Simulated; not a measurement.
## Ti on a Ga site in Ga2O3, calculated

All numbers are calculated (PBEsol, collinear spin where a state has unpaired electrons to hold, no spin-orbit coupling; PAW set soft_2, 420 eV, k-mesh 2×2×2 shifted by half a step), not measured.

The relaxed host crystal (Kohn–Sham gap 2.22 eV over the whole zone):

```
CELL_PARAMETERS angstrom
6.13871 -1.52366 0.00364
6.13871 1.52366 0.00364
-1.38044 0.00000 5.64415
ATOMIC_POSITIONS crystal
Ga 0.34127 0.34127 0.68542
Ga 0.65873 0.65873 0.31458
Ga 0.90948 0.90948 0.20461
Ga 0.09052 0.09052 0.79539
O 0.50377 0.50377 0.74407
O 0.49623 0.49623 0.25593
O 0.82678 0.82678 0.43723
O 0.17322 0.17322 0.56277
O 0.16527 0.16527 0.10959
O 0.83473 0.83473 0.89041
```

Supercell of 40 atoms, rows of the matrix [[1,0,1],[-1,2,0],[-2,2,1]] times the cell vectors; Ti on a Ga site at (0.341, 0.341, 0.685) in fractions of the cell above. Atoms are relaxed at the host's cell; charged cells sit in a uniform background.

The defect was relaxed in the charges +1, 0. Distances from the Ti atom (Å), by shell of the perfect crystal:

| shell | perfect crystal | state A | state B |
| --- | --- | --- | --- |
| 3 O | 1.95 | 1.94 | 1.89 (1.87 to 1.92) |
| 3 O | 2.06 (2.02 to 2.08) | 2.09 (2.04 to 2.12) | 2.08 (2.03 to 2.11) |
| 2 Ga | 3.05 | 3.07 | 3.08 |
| 2 Ga | 3.11 | 3.15 | 3.18 |

| state | moment of the cell (μB) | moment on Ti (μB) | gap of the cell on the mesh (eV) | carriers |
| --- | --- | --- | --- | --- |
| A | 0.57 | 0.41 | 0.00 | in a band of the host or near its edge |
| B | 0.00 | 0.00 | 2.91 | none in the bands |

On this mesh the host's own supercell has a gap of 3.17 eV.

Problem. Which state has which charge?

Solution. A has charge 0; B has charge +1.

At charge 0 a carrier lies in a band of the host or at its edge (levels aligned by the semicore states), so it isn't shown to be bound to the defect (semilocal functionals spread carriers too far and can miss a bound one), and no level is taken from that state.

No formation energy is given for the neutral state, since the neutral cell holds a carrier in a band.

No transition between neighbouring charges can be given. At the conduction band bottom the charges +1 and 0 tie once band filling is counted. Lowest charge for a Fermi level at the valence band top: +1, at mid gap: +1 (among the charges +1, 0). With the Fermi level at the valence band top the state +1 costs -4.92 eV, and -3.81 eV with the Fermi level at mid gap, which lies 1.11 eV above the valence band top; atoms are taken from and to the elements' standard states, where compounds of them would form first, so a negative cost isn't reached.

Relaxed cell at charge +1:

```
Ga2O3 Ti_Ga charge 1
1.0
     4.7583   -1.5237    5.6478
     6.1387    4.5710    0.0036
    -1.3804    6.0946    5.6442
Ti Ga O
1 15 24
Direct
  0.8563 0.8288 0.8422
  0.0987 0.5838 0.5815
  0.5930 0.0874 0.0879
  0.3484 0.3313 0.3393
  0.8991 0.4167 0.4114
  0.1489 0.1675 0.1629
  0.6503 0.6667 0.6608
  0.3999 0.9182 0.9127
  0.0405 0.7830 0.1736
  0.2917 0.5325 0.9226
  0.7834 0.0351 0.4205
  0.5339 0.2843 0.6696
  0.7123 0.4613 0.0823
  0.9649 0.2191 0.8291
  0.4646 0.7148 0.3299
  0.2179 0.9667 0.5770
  0.9985 0.0069 0.7444
  0.2484 0.7573 0.4951
  0.7487 0.2548 0.9938
  0.4963 0.5074 0.2447
  0.7505 0.2421 0.5064
  0.9990 0.9931 0.2558
  0.5007 0.4921 0.7548
  0.2495 0.7444 0.0041
  0.0878 0.5637 0.3489
  0.3376 0.3141 0.0991
  0.8378 0.8163 0.6008
  0.5914 0.0625 0.8471
  0.6645 0.6836 0.9028
  0.9108 0.4381 0.6521
  0.4134 0.9344 0.1499
  0.1597 0.1858 0.4011
  0.4282 0.9008 0.6819
  0.6789 0.6532 0.4289
  0.1777 0.1532 0.9302
  0.9272 0.4034 0.1790
  0.3192 0.3470 0.5712
  0.5707 0.0965 0.3197
  0.0718 0.6047 0.8206
  0.8280 0.8478 0.0643
```

Caveats: semilocal functionals make gaps too small, which shifts levels too; small supercell, so energies and levels can be off by tenths of an eV; only one start was made, so other minima are possible.

Cost: 6 of the runs behind this needed 6.2 s to 3.6 min of wall time each (median 32 s), on 8 threads of Arm Neoverse V2. Of these: PBEsol single point (40 atoms), 6.2 s; PBEsol cell relaxation (10 atoms), 14 s; PBEsol relaxation (2 runs, 40 atoms), 50 s to 2.2 min each; PBEsol phonon run, 3.6 min. Launch command: `dft run input.yaml --threads 8 --pin off --max-ram 16384MiB --backend cpu --events-out ev --progress --plain --runs-dir out`. The times give a sense of scale, and aren't a controlled comparison. The machines were shared, and the program was a development build.
